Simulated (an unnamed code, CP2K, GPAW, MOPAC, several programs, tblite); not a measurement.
## Many methods on one cell: AuBr (I4_1/amd)

An 8-atom cell of AuBr started from a crystallographic database, relaxed with r2SCAN+rVV10 in the unnamed code, was computed with several methods. It is tetragonal, I4_1/amd (No. 141); a = 6.946 Å, c = 9.147 Å in the conventional setting, 27.58 Å³ an atom. Au is surrounded by 2 Br at 2.42 Å; Br is surrounded by 2 Au at 2.42 Å. (Simulation; spin polarisation is off.)

```cif
data_structure
_symmetry_space_group_name_H-M 'I4_1/amd:1'
_symmetry_Int_Tables_number 141
_cell_length_a 6.9459
_cell_length_b 6.9459
_cell_length_c 9.1472
_cell_angle_alpha 90.000
_cell_angle_beta 90.000
_cell_angle_gamma 90.000
_cell_volume 441.32
loop_
_atom_site_label
_atom_site_type_symbol
_atom_site_symmetry_multiplicity
_atom_site_Wyckoff_symbol
_atom_site_fract_x
_atom_site_fract_y
_atom_site_fract_z
_atom_site_occupancy
Au1 Au 8 c 0.00000 0.75000 0.12500 1
Br1 Br 8 e 0.00000 0.00000 0.30974 1
```

Gaps and times are for a single point on this cell; volume and bulk modulus come from each method's own relaxation or energy curve at fixed shape, which is too stiff where a cell has free coordinates or axes. Times are rough, from shared hosts (Arm Neoverse V2), and each method has its own mesh and cell size. A double dagger marks a value from a curve with shape and coordinates held. A star marks a curve whose lowest point is an end point. PM6 (MOPAC), PM7 (MOPAC), GFN1-xTB (tblite), GFN2-xTB (tblite) treat a cluster of cells at its zone centre, which samples few k points: where these miss a band edge, the gap comes out too large for that reason alone. Gaps from k meshes are read at a limited set of points (mesh, symmetry points, PBE's band edges), so each method's own least gap may be somewhat smaller. xTB and the PM methods were fitted mostly to molecules, and can miss a solid's gap by electronvolts. Minimal bases can be far off for gaps. Curves at held shape can't give the bulk modulus of a layered or molecular crystal, so none is listed. GLLB-SC's gap includes the derivative discontinuity. d marks a direct gap, i an indirect one (no mark: not told apart), a dash a value that wasn't computed or didn't pass its checks.

```tsv
method	kind	gap (eV)	own volume (Å³/atom)	bulk modulus (GPa)	atoms computed	processor time
GFN1-xTB (tblite)	tight binding	1.16	28.84‡	–	64	–
GFN2-xTB (tblite)	tight binding	5.68	28.57‡	–	64	–
light PBE (260 eV, its own mesh)	light plane-wave	1.71 d	–	–	8	3.8 s
PM7 (MOPAC)	semi-empirical	5.28	–	–	64	–
PBE/SZV (CP2K)	small basis	1.82 d	–	–	8	–
PM6 (MOPAC)	semi-empirical	3.97	–	–	64	–
PBE	semilocal	1.67 d	–	–	8	28 s
PBE/DZVP (CP2K)	small basis	1.77 d	30.50*‡	–	8	–
r2SCAN	semilocal	2.07 d	–	–	8	63 s
GLLB-SC (GPAW)	model potential	3.47	–	–	8	–
```

Against r2SCAN (2.07 eV) the nearest gap at the points sampled is that of PBE/SZV (CP2K) (-0.25 eV) and the farthest that of GFN2-xTB (tblite) (+3.61 eV). r2SCAN is only a yardstick of convenience: semilocal gaps usually lie below measured ones, which GLLB-SC and hybrids aim to mend.

No spin-orbit coupling is included; it can move band edges with weight on the heavy atoms by tenths of an eV.
